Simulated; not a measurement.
The cell comes from COD entry 4124622, which wasn't checked; take it as a given geometry.

LaC₂: DFT, PBE, all-electron LAPW, scalar-relativistic.

Command: `dft run input.yaml --threads 1 --pin off --max-ram 4096MiB --backend cpu --events-out ev --progress --plain --runs-dir out` The run took 7.2 min on 1 thread of Arm Neoverse V2 (shared host), peak memory 2.9 GiB.

```yaml
crystal:
  lattice:
    - [-1.967, 1.967, 3.286]
    - [1.967, -1.967, 3.286]
    - [1.967, 1.967, -3.286]
  atoms:
    - { symbol: La, position: [0.0, 0.0, 0.0] }
    - { symbol: C, position: [0.403, 0.403, 0.0] }
    - { symbol: C, position: [0.597, 0.597, 0.0] }
kpoints:
  mp_grid: { grid: [15, 15, 15] }
  band_path:
    path:
      - [0.0, 0.0, 0.0]
      - [0.0, 0.0, 0.5]
      - [0.25, 0.25, 0.25]
      - [0.0, 0.5, 0.0]
      - [0.0, 0.0, 0.0]
      - [0.5, 0.5, -0.5]
      - [0.3395805264, 0.6604194736, -0.3395805264]
      - [-0.3395805264, 0.3395805264, 0.3395805264]
      - [0.0, 0.0, 0.0]
    npoints: 14
scf:
  occupations: { method: fermi_dirac, width: 0.05 }
hamiltonian:
  xc: pbe
  pseudopotentials: { kind: all_electron, lapw: { basis_error: 0.0005 } }
output:
  forces: true
  stress: true
  eigenvalues: true
  fatbands: true
  populations: true
  dos: { projected: true, de: 0.2, e_range: [-14, 8] }
```

Output:

```
La: projections on atomic orbitals take those of the free atom 1s2 2s2 2p6 3s2 3p6 3d10 4s2 4p6 4d10 4f0 5s2 5p6 5d1 6s2, of charge +0.00 (hamiltonian.pseudopotentials.projection_atoms)
C: projections on atomic orbitals take those of the free atom 1s2 2s2 2p2, of charge +0.00 (hamiltonian.pseudopotentials.projection_atoms)
LAPW: plane waves up to 13.676 Å⁻¹, error target 5.0e-4 eV per atom; small_component_spin mean_spin; C in spheres of 0.637 Å, 6 of its electrons in bands, Dirac shells []; La in spheres of 0.929 Å, 39 of its electrons in bands, Dirac shells []
Engine: dft
Pseudopotentials: kind: all_electron
Pseudopotential: La, LAPW, valence charge 39, Koelling and Harmon's equation, gaussian nucleus
Pseudopotential: C, LAPW, valence charge 6, Koelling and Harmon's equation, gaussian nucleus
Functional definition: PBE
  parameter kappa = 0.804
  parameter beta = 0.06672455060314922
  exchange = pbe_x(kappa = kappa, mu = beta*pi^2/3)
  correlation = pbe_c(beta = beta)
Crystal: 3 atoms, lattice volume = 50.855 Å³
Basis set: ecut = 712.6139702525275 eV, 2183 PW (Γ), FFT grids on a1+a3, a2+a3, a3, exchange–correlation at level 2
Bands: 31, of which v1, the nominal top of the filled ones, is band 26 counted from 1 (25 counted from 0)
Symmetry: 16 space group operations
Space group: I4/mmm (ITA 139), of the structure as read, at distance tolerance 3.7e-5 Å
k-points: 288 of 3375
Non-local potential: La, projectors of the file, none
Non-local potential: C, projectors of the file, none
Initial density: superposition of atomic densities (chi_scale 0.1, normalization cell, long waves kept (reshape's long-wave potential 0.00 eV rms))
Initial wavefunctions: plane waves of lowest kinetic energy (no species holds an atomic orbital)
Functional: x = pbe(κ = 0.804, μ = 0.2195149727645171), c = pbe(β = 0.06672455060314922)
iter 1 solved again at ethr=1.66e-2 eV; its pass at ethr=1.00e-1 eV (dr2=8.49e0 eV) is discarded
SCF iter   1: F=—  HF=-233185.233369 eV  |F-HF|=—  |Δ(HF+E_count)|=         —  Δρ=1.05e-1  dr2=8.56e0  ethr=1.66e-2  ⟨swp⟩=2.1  Hψ=57106  notcnv=0
preconditioner: auto → Kerker (q_TF=auto, 2.730 Å⁻¹)  [metal: Δε(μ)=0.013 eV  Ē_g=12.784 eV  σ=0.050 eV  W_gap=0.06  n_scr=14 (ndim 8)  ℏωp=21.5 eV  f_vac=0.000  D(μ)=0.95/eV (n_scr^D=0)]
SCF iter   2: F=—  HF=-233183.079433 eV  |F-HF|=—  |Δ(HF+E_count)|=    2.15e0  Δρ=5.35e-2  dr2=2.28e0  ethr=1.66e-2  ⟨swp⟩=3.0  Hψ=26709  notcnv=0
iter 3 solved again at ethr=1.82e-4 eV; its pass at ethr=4.46e-3 eV (dr2=9.30e-2 eV) is discarded
SCF iter   3: F=—  HF=-233182.414025 eV  |F-HF|=—  |Δ(HF+E_count)|=   6.65e-1  Δρ=1.34e-2  dr2=9.31e-2  ethr=1.82e-4  ⟨swp⟩=2.1  Hψ=47684  notcnv=0  defer=8
SCF iter   4: F=—  HF=-233182.410172 eV  |F-HF|=—  |Δ(HF+E_count)|=         —  Δρ=3.63e-3  dr2=8.72e-3  ethr=1.82e-4  ⟨swp⟩=3.0  Hψ=27098  notcnv=0  defer=1
the basis was enlarged: its passes take 279.2 KiB over the memory plan, 1 of 1 planned eigensolver slots
SCF iter   5: F=—  HF=-233182.412094 eV  |F-HF|=—  |Δ(HF+E_count)|=   1.92e-3  Δρ=1.19e-3  dr2=7.53e-4  ethr=1.71e-5  ⟨swp⟩=3.0  Hψ=27866  notcnv=0
SCF iter   6: F=—  HF=-233182.412170 eV  |F-HF|=—  |Δ(HF+E_count)|=   7.59e-5  Δρ=5.93e-4  dr2=2.88e-4  ethr=1.48e-6  ⟨swp⟩=3.2  Hψ=27835  notcnv=0
SCF iter   7: F=—  HF=-233182.412153 eV  |F-HF|=—  |Δ(HF+E_count)|=   1.65e-5  Δρ=2.00e-4  dr2=2.39e-5  ethr=5.65e-7  ⟨swp⟩=3.1  Hψ=26573  notcnv=0
SCF iter   8: F=—  HF=-233182.412168 eV  |F-HF|=—  |Δ(HF+E_count)|=   1.42e-5  Δρ=5.71e-5  dr2=1.66e-6  ethr=4.68e-8  ⟨swp⟩=3.0  Hψ=27407  notcnv=0
SCF iter   9: F=-233182.412168 eV  HF=-233182.412168 eV  |F-HF|=2.64e-8  |Δ(HF+E_count)|=   5.49e-7  Δρ=8.98e-6  dr2=2.32e-8  ethr=3.26e-9  ⟨swp⟩=3.0  Hψ=27348  notcnv=0
SCF 1 converged in 9 iterations: F = -233182.412168 eV  dr2 = 2.32e-8
NSCF: frozen V_eff on 113 k-points
SCF converged after 9 iterations
Free energy (F): -233182.412168 eV
Harris-Foulkes:  -233182.412168 eV  (|F-HF|=2.64e-8)
Internal energy: -233182.403398 eV  (E = F + TS)
E sigma→0 (E₀):  -233182.407783 eV
Entropy (-TS):   -0.008770 eV (-2.923 meV/atom)
Fermi energy:    12.777342 eV
--- Per-component energies (eV) ---
  E_band       = -11416.260703
  E_kinetic    = 248897.490796
  E_xc         = -5843.623643
  E_electrostatic = -476236.270552  (all electrons and nuclei)
  E_smearing   = -0.008770  (= −TS)
  E_closure    = 0.000000  (closes the sum)
  E_atoms      = -233158.622068  (free atoms, spherical and without spin; not in F)
  Σ components = -233182.412168   (vs F -233182.412168, Δ=0.00e0)
  Basis errors (estimates in eV, not in F): energy 3.2e-4 per atom: plane waves 3.0e-4 (1.9e-4 summed), levels above the bands 5.7e-22, relativity 7.1e-8, radial functions 2.1e-5, core shells 5.5e-7; eigenvalues (radial functions only) 1.5e-6; not estimated: angular momenta, meshes, grids; target (lapw.basis_error) 5.0e-4; muffin-tin radii C 0.637 Å, La 0.929 Å
--- Forces (eV/Å), atoms counted from 1 ---
  atom   1  La     0.00000000    -0.00000000    -0.00000000
  atom   2  C      0.00000000    -0.00000000    -1.23785418
  atom   3  C      0.00000000     0.00000000     1.23785418
  max |Σ_I F_I| component: 1.73e-18 eV/Å
--- Stress (GPa, compression-positive) ---
        0.987567       0.000000       0.000000
        0.000000       0.987567      -0.000000
        0.000000      -0.000000       4.749832
  P = ⅓ Tr σ = 2.2417 GPa (22.417 kbar)
--- Band table (eV; the first three rows and the last of 288) ---
  k-point 0: bands = ["-800.8398", "-800.8332", "-800.8096", "-800.8096", "-800.7921", "-252.4232", "-252.3915", "-246.4650", "-180.0739", "-180.0739", "-180.0024", "-84.0852", "-84.0765", "-84.0298", "-84.0298", "-84.0068", "-19.7835", "-3.3157", "-3.3157", "-3.1689", "-2.1474", "7.7776", "7.9216", "9.4463", "9.4463", "12.7036", "12.7036", "13.3055", "14.5945", "15.1933", "15.2587"]
  k-point 1: bands = ["-800.8398", "-800.8332", "-800.8096", "-800.8096", "-800.7921", "-252.4232", "-252.3915", "-246.4650", "-180.0739", "-180.0739", "-180.0024", "-84.0852", "-84.0765", "-84.0298", "-84.0298", "-84.0068", "-19.7783", "-3.4894", "-3.3363", "-3.1778", "-1.9475", "7.7391", "7.9320", "9.2085", "9.4248", "12.5385", "12.8882", "13.4699", "14.6791", "15.2095", "15.2110"]
  k-point 2: bands = ["-800.8398", "-800.8332", "-800.8096", "-800.8096", "-800.7921", "-252.4232", "-252.3915", "-246.4650", "-180.0739", "-180.0739", "-180.0024", "-84.0852", "-84.0765", "-84.0298", "-84.0298", "-84.0068", "-19.7635", "-3.7938", "-3.3942", "-3.2034", "-1.5942", "7.6531", "7.9195", "8.7926", "9.3842", "12.1523", "13.3811", "13.8938", "14.8455", "15.1209", "15.2585"]
  k-point 287: bands = ["-800.8398", "-800.8332", "-800.8096", "-800.8096", "-800.7921", "-252.4232", "-252.3915", "-246.4650", "-180.0739", "-180.0739", "-180.0024", "-84.0852", "-84.0765", "-84.0298", "-84.0298", "-84.0068", "-19.7211", "-3.8718", "-3.5613", "-3.4658", "-1.9785", "7.2852", "9.1751", "9.2160", "9.9973", "12.1697", "14.9637", "14.9820", "15.0381", "15.0429", "15.0540"]
--- Löwdin populations: 3 sites ---
  site symbol       q [e]
     0     La     56.2990
     1      C      6.3214
     2      C      6.3214
  spilling = 0.000844 (of n_electrons = 69.000000)
```

populations.tsv:

```
# site	symbol	l	j	q
# orbitals = lowdin
# n_electrons = 69.000000
# spilling = 0.000844
# projection_atom_La: 1s2 2s2 2p6 3s2 3p6 3d10 4s2 4p6 4d10 4f0 5s2 5p6 5d1 6s2
# projection_atom_C: 1s2 2s2 2p2
0	La	0_1S	-	2.000000
0	La	0_2S	-	1.999979
0	La	0_3S	-	1.999708
0	La	0_4S	-	1.996744
0	La	0_5S	-	1.948507
0	La	0_6S	-	0.359226
0	La	1_2P	-	6.000000
0	La	1_3P	-	5.999996
0	La	1_4P	-	5.999691
0	La	1_5P	-	5.962261
0	La	2_3D	-	10.000000
0	La	2_4D	-	9.999830
0	La	2_5D	-	1.827349
0	La	3_4F	-	0.205717
1	C	0_1S	-	1.990304
1	C	0_2S	-	1.223151
1	C	1_2P	-	3.107936
2	C	0_1S	-	1.990304
2	C	0_2S	-	1.223151
2	C	1_2P	-	3.107936
```
